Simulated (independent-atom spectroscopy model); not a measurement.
**Microprobe k-ratios of Na₂Ti₂Sb₂O**

Material: Na₂Ti₂Sb₂O, density 4.666 g/cm³ (from a cell in the Crystallography Open Database). Simulated microprobe data: single-scattering Monte Carlo (8000 tracks, Dirac elastic cross sections, Joy-Luo stopping), k-ratios against notional pure-element standards, absorption on the way out, no fluorescence or Coster-Kronig feeding. H to Be give no line. Absorption of lines under 1 keV comes from tables that are poor there, so their k-ratios are uncertain by tens of per cent; lines near an edge of the matrix are ill-defined too.

Beam 20 keV at normal incidence, take-off angle 40°.

| line | mass share (%) | k-ratio | k / mass fraction | escaping fraction | mean depth (nm) |
| --- | --- | --- | --- | --- | --- |
| Na Kα | 11.5 | 0.0303 | 0.26 | 0.17 | 650 |
| Ti Kα | 23.9 | 0.208 | 0.87 | 0.78 | 560 |
| Sb Lα | 60.7 | 0.576 | 0.95 | 0.87 | 580 |
| O Kα | 4.0 | 0.0131 | 0.33 | 0.13 | 670 |

Run: 0.93 s of CPU time on 1 thread of Intel(R) Xeon(R) Processor @ 2.60GHz (shared host), peak memory 0.87 GiB. The time includes the standards where they had not yet been cached.
